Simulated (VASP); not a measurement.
# MgSe (Fm-3m) in VASP: further runs, part 3 of 3

VASP 6.6.1.

**6. RPA correlation energy, PBE**

File POSCAR:

```
MgSe
1.0
    0.0000000000      2.7255000000      2.7255000000
    2.7255000000      0.0000000000      2.7255000000
    2.7255000000      2.7255000000      0.0000000000
Se Mg
1 1
Direct
    0.5000000000      0.5000000000      0.5000000000
    0.0000000000      0.0000000000      0.0000000000
```

File INCAR.step1:

```
ALGO     = Normal         # electronic algorithm
EDIFF    = 1E-8           # SCF threshold, eV
ENCUT    = 400            # plane-wave cutoff, eV
GGA      = PE             # functional
ISMEAR   = 0              # smearing method
LASPH    = T              # aspherical terms in the spheres
LCHARG   = F              # write CHGCAR
LREAL    = F              # projectors in reciprocal space
LWAVE    = T              # write WAVECAR
NELM     = 80             # most SCF steps
PREC     = Accurate       # precision mode
SIGMA    = 0.05           # smearing width, eV
```

File INCAR.step2:

```
AEXX     = 1.0            # exact-exchange fraction
AGGAC    = 0.0          
ALDAC    = 0.0          
ALGO     = EIGENVAL       # electronic algorithm
EDIFF    = 1E-8           # SCF threshold, eV
ENCUT    = 400            # plane-wave cutoff, eV
GGA      = PE             # functional
ISMEAR   = 0              # smearing method
ISTART   = 1            
LASPH    = T              # aspherical terms in the spheres
LCHARG   = F              # write CHGCAR
LHFCALC  = T              # exact exchange
LREAL    = F              # projectors in reciprocal space
LWAVE    = F              # write WAVECAR
NELM     = 1              # most SCF steps
PREC     = Accurate       # precision mode
PRECFOCK = Fast         
SIGMA    = 0.05           # smearing width, eV
```

File INCAR.step3:

```
ALGO     = Exact          # electronic algorithm
EDIFF    = 1E-8           # SCF threshold, eV
ENCUT    = 400            # plane-wave cutoff, eV
GGA      = PE             # functional
ISMEAR   = 0              # smearing method
ISTART   = 1            
LASPH    = T              # aspherical terms in the spheres
LCHARG   = F              # write CHGCAR
LOPTICS  = T              # frequency-dependent dielectric function
LREAL    = F              # projectors in reciprocal space
LWAVE    = T              # write WAVECAR
NBANDS   = 754            # bands
NELM     = 1              # most SCF steps
PREC     = Accurate       # precision mode
SIGMA    = 0.05           # smearing width, eV
```

File INCAR.step4:

```
ALGO     = ACFDT          # electronic algorithm
EDIFF    = 1E-8           # SCF threshold, eV
ENCUT    = 400            # plane-wave cutoff, eV
ENCUTGW  = 250            # cutoff of the response function
GGA      = PE             # functional
ISMEAR   = 0              # smearing method
ISTART   = 1            
LASPH    = T              # aspherical terms in the spheres
LCHARG   = F              # write CHGCAR
LREAL    = F              # projectors in reciprocal space
LWAVE    = F              # write WAVECAR
NBANDS   = 754            # bands
NELM     = 80             # most SCF steps
NOMEGA   = 12             # frequency points
PREC     = Accurate       # precision mode
PRECFOCK = Fast         
SIGMA    = 0.05           # smearing width, eV
```

File KPOINTS:

```
k-points
0
Gamma
  4 4 4
```

Potentials or basis: VASP PAW PBE potentials, release 64 (Se_GW, Mg_GW).

The run is started by

```console
$ cat potpaw_PBE.64/Se_GW/POTCAR potpaw_PBE.64/Mg_GW/POTCAR > POTCAR
$ cp INCAR.step1 INCAR
$ mpirun -np 1 vasp_std > vasp.out
$ cp INCAR.step2 INCAR
$ mpirun -np 1 vasp_std > vasp.out
$ cp INCAR.step3 INCAR
$ mpirun -np 1 vasp_std > vasp.out
$ cp INCAR.step4 INCAR
$ mpirun -np 1 vasp_std > vasp.out
```

OUTCAR:

```text
EDIFF = 1E-8
   ENCUT = 400
   ENCUTGW = 250
   GGA = PE
   ISMEAR = 0
   ISTART = 1
   LASPH = T
   LREAL = F
   NELM = 80
   PREC = Accurate
   PRECFOCK = Fast

 ion  position               nearest neighbor table
   1  0.500  0.500  0.500-
   2  0.000  0.000  0.000-

  LATTYP: Found a face centered cubic cell.
 ALAT       =     5.4510000000

  Lattice vectors:

 A1 = (   0.0000000000,   2.7255000000,   2.7255000000)
 A2 = (   2.7255000000,   0.0000000000,   2.7255000000)
 A3 = (   2.7255000000,   2.7255000000,   0.0000000000)

Analysis of symmetry for initial positions (statically):
=====================================================================
 Subroutine PRICEL returns:
 Original cell was already a primitive cell.

 Routine SETGRP: Setting up the symmetry group for a
 face centered cubic supercell.

 Subroutine GETGRP returns: Found 48 space group operations
 (whereof 48 operations were pure point group operations)
 out of a pool of 48 trial point group operations.

The static configuration has the point symmetry O_h .

Analysis of symmetry for dynamics (positions and initial velocities):
=====================================================================
 Subroutine PRICEL returns:
 Original cell was already a primitive cell.

 Routine SETGRP: Setting up the symmetry group for a
 face centered cubic supercell.

 Subroutine GETGRP returns: Found 48 space group operations
 (whereof 48 operations were pure point group operations)
 out of a pool of 48 trial point group operations.

The dynamic configuration has the point symmetry O_h .

 Subroutine INISYM returns: Found 48 space group operations
 (whereof 48 operations are pure point group operations),
 and found     1 'primitive' translations

----------------------------------------------------------------------------------------

                                     Primitive cell

[... 57 lines left out ...]
   total plane-waves  NPLWV =  21952
   dimension x,y,z NGX =    28 NGY =   28 NGZ =   28
   dimension x,y,z NGXF=    56 NGYF=   56 NGZF=   56
   ions per type =               1   1
   NGX,Y,Z   is equivalent  to a cutoff of  12.08, 12.08, 12.08 a.u.
   NGXF,Y,Z  is equivalent  to a cutoff of  24.15, 24.15, 24.15 a.u.
 SYSTEM =  unknown system
   PREC   = accura    normal or accurate (medium, high low for compatibility)
   ISTART =      1    job   : 0-new  1-cont  2-samecut
   ICHARG =      0    charge: 1-file 2-atom 10-const
   ISPIN  =      1    spin polarized calculation?
   LNONCOLLINEAR =      F non collinear calculations
   LSORBIT =      F    spin-orbit coupling
   LASPH  =      T    aspherical Exc in radial PAW
   ENCUT  =  400.0 eV  29.40 Ry    5.42 a.u.   6.29  6.29  6.29*2*pi/ulx,y,z
   NELM   =     80;   NELMIN=  2; NELMDL=  0     # of ELM steps
   EDIFF  = 0.1E-07   stopping-criterion for ELM
   LREAL  =      F    real-space projection
   EDIFFG = 0.1E-06   stopping-criterion for IOM
   NSW    =      0    number of steps for IOM
   IBRION =     -1    ionic relax: 0-MD 1-quasi-New 2-CG
   NFREE  =      0    steps in history (QN), initial steepest desc. (CG)
   ISIF   =      0    stress and relaxation
   ISYM   =      3    0-nonsym 1-usesym 2-fastsym
   POTIM  = 0.5000    time-step for ionic-motion
   TEBEG  =    0.0;   TEEND  =   0.0 temperature during run
   PSTRESS=    0.0 pullay stress
   NELECT =       8.0000    total number of electrons
   NUPDOWN=      -1.0000    fix difference up-down
   EMIN   =  10.00;   EMAX   =-10.00  energy-range for DOS
   EFERMI =   0.00;   METHOD = LEGACY
   ISMEAR =     0;   SIGMA  =   0.05  broadening in eV -4-tet -1-fermi 0-gaus
   EFERMI_NEDOS =   21; number of points for ismear=-14 and -15
   IALGO  =     38    algorithm
   IMIX   =      4    mixing-type and parameters
     AMIX     =   0.40;   BMIX     =  1.00
     AMIX_MAG =   1.60;   BMIX_MAG =  1.00
  volume/ion in A,a.u.               =      20.25       136.63
  Fermi-wavevector in a.u.,A,eV,Ry     =   0.953488  1.801831 12.369596  0.909140
  Thomas-Fermi vector in A             =   2.082148
   LORBIT       =      0    0 simple, 1 ext, 2 COOP (PROOUT), +10 PAW based schemes
   GGA     = PE    functional components
   LHFCALC =     T    Hartree Fock is set to
   PRECFOCK=fast      Normal, Fast or Accurate (Low or Medium for compatibility)
   ENCUT4O =  -1.0   cutoff for four orbital integrals eV
   NKREDX  =     1    reduce k-point grid by
   NKREDY  =     1    reduce k-point grid by
   NKREDZ  =     1    reduce k-point grid by
   AEXX    =    1.0000 exact exchange contribution
   HFSCREEN=    0.0000 screening length (either q_TF or 0.3 A-1)
   HFSCREENC=   0.0000 screening length for correlation (either q_TF or 0.3 A-1)
   ENCUTFOCK=  -1.0 apply spherical cutoff to Coloumb kernel
   IVDW    =     0    specifies the selected vdW correction
   LEPSILON=     F    determine dielectric tensor
   LRPA    =     F    only Hartree local field effects (RPA)
   LRPAFORCE           =     F    calculate RPA forces
   ENCUTGW             = 250.0    cutoff for response function in eV
   ENCUTGWSOFT         = 200.0    soft cutoff for Coulomb kernel in GW response function in eV
   ENCUTLF             =  -1.0    cutoff for local field effects
   NELMGW              =     1    number of iterations in solving QP/BSE equation
   NELMHF              =     1    number of iterations in the inner HF iteration
   NKREDLFX            =     1    NKREDLFY  =   1   NKREDLFZ  =   1
 non-spin polarized calculation
 Gauss-broadening in eV      SIGMA  =   0.05
  energy-cutoff  :      400.00
  volume of cell :       40.49
 maximum number of plane-waves:       754
 NGX is ok and might be reduce to    28
  NGX = 14; NGY = 14; NGZ = 14
   NGX = 13   NGY = 13   NGZ = 13
 maximum number of plane-waves:       380

      cutoff energy     smooth cutoff   RPA   correlation   Hartree contr. to MP2
---------------------------------------------------------------------------------
            250.000           200.000      -11.0208524504      -16.7833425581
            238.095           190.476      -10.9818723825      -16.7428968963
            226.757           181.406      -10.9407026948      -16.7000432632
            215.959           172.768      -10.8965861902      -16.6539529076
            205.676           164.541      -10.8503902733      -16.6054962113
            195.882           156.705      -10.8008731196      -16.5533143072
            186.554           149.243      -10.7486273047      -16.4979956676
            177.670           142.136      -10.6937662752      -16.4396021855
  linear regression
  converged value                          -11.5075882223      -17.2954990507
```

OUTCAR.step1:

```text
EDIFF = 1E-8
   ENCUT = 400
   GGA = PE
   ISMEAR = 0
   LASPH = T
[... 291 lines left out ...]
 -----------------------------------------------------------------------------------
      2.72550      2.72550      2.72550         0.000000      0.000000      0.000000
      0.00000      0.00000      0.00000        -0.000000     -0.000000     -0.000000
 -----------------------------------------------------------------------------------
    total drift:                                0.000000      0.000000      0.000000

  FREE ENERGIE OF THE ION-ELECTRON SYSTEM (eV)
  ---------------------------------------------------
  free  energy   TOTEN  =        -7.4152630984 eV

  energy  without entropy=       -7.4152630984  energy(sigma->0) =       -7.41526310
```

Run time: 8.3 min. Hardware: 1 thread of Intel Xeon Platinum 8488C (Sapphire Rapids), shared host; peak memory 0.76 GiB.

What came out:

```
Band gap on the k mesh, mean-field level : 1.77 eV, indirect (least direct gap 2.57 eV)
RPA correlation energy                   : -5.754 eV/atom
RPA total energy per cell                : -23.827 eV
RPA correlation energy per cell          : -11.508 eV
```

Caveat: the k mesh is coarse (spacing up to 0.50 Å⁻¹), so the values aren't converged. A k mesh can miss the band edges.

**7. Overview**

| task | level | potentials or basis | k mesh | cutoff (eV) | smearing | k mesh for the DOS | occupations for the DOS | ladder | cutoff of the response function | frequency points | mesh quality | gap on the mesh (eV) | pressure (GPa) |
| --- | --- | --- | --- | --- | --- | --- | --- | --- | --- | --- | --- | --- | --- |
| density of states | PBEsol+rVV10 | VASP PAW PBE potentials, release 64 (Se, Mg) | 5 × 5 × 5 | 500 | fermi-dirac 0.02 eV | 8 × 8 × 8 | tetrahedron | - | - | - | not flagged | - | - |
| band structure | LDA | VASP PAW LDA potentials, release 64 (Se, Mg) | 8 × 8 × 8 | 520 | gaussian 0.02 eV | - | - | gaps | - | - | not flagged | 1.65 | -2.4 |
| band structure | r2SCAN | VASP PAW PBE potentials, release 64 (Se, Mg) | 8 × 8 × 8 | 520 | gaussian 0.02 eV | - | - | gaps | - | - | not flagged | 2.46 | 0.6 |
| band structure | TB-mBJ | VASP PAW PBE potentials, release 64 (Se, Mg) | 8 × 8 × 8 | 520 | gaussian 0.02 eV | - | - | gaps | - | - | not flagged | 2.79 | - |
| RPA correlation energy | PBE | VASP PAW PBE potentials, release 64 (Se_GW, Mg_GW) | 4 × 4 × 4 | 400 | gaussian 0.05 eV | - | - | - | 250 | 12 | coarse | - | - |

Alike in all rows: no spin polarisation; cell as given.

Caveats: some runs use coarse meshes; the PAW data sets were made with another functional, which shifts forces and pressure a little (some runs).

Absolute energies hang on the potentials; compare differences alone.
